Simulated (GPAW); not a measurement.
Runs of GPAW 26.7.0 on NbRu3. The structure is cubic, space group Pm-3m (No. 221). The conventional cell has a = 3.885 Å, b = 3.885 Å, c = 3.885 Å, α = 90.00°, β = 90.00°, γ = 90.00°. Ru (site symmetry 4/mmm) has 8 Ru at 2.75 Å and 4 Nb at 2.75 Å as nearest neighbours. Nb (site symmetry m-3m) has 12 Ru at 2.75 Å as nearest neighbours. The cell comes from a database or a generator and needn't be the stable form of this composition.

```tsv
task	level	potentials or basis	band path	band points	pressure (GPa)	V0 of scaled cells (Å³/atom)	B0 (GPa)
band structure	LDA	the program's PAW data sets (release 1.2.1) made for this functional, pw	GXMGRX,MR	100	(a)	-	-
equation of state	PBEsol	PAW data sets generated in the run's folder for this functional, pw	-	-	-	(b)	293
equation of state	LDA	the program's PAW data sets (release 1.2.1) made for this functional, pw	-	-	-	13.95	309
band structure	PBEsol	PAW data sets generated in the run's folder for this functional, pw	GXMGRX,MR	100	-8.1	-	-
```

Alike in all rows: no spin polarisation; cell as given; k mesh 7 × 7 × 7; cutoff (eV) 600; smearing fermi-dirac 0.05 eV.

Task: Estimate the missing entries.

Result: (a) -14.0; (b) 14.24.

Wall-clock times with 4 atoms in the input: LDA band structure, 3.1 min; PBEsol band structure, 3.2 min; LDA equation of state, 6 min; PBEsol equation of state, 6.2 min. They ran on one thread of Arm Neoverse V1. The times give a sense of scale, and aren't a controlled comparison. The hosts were shared with other jobs.
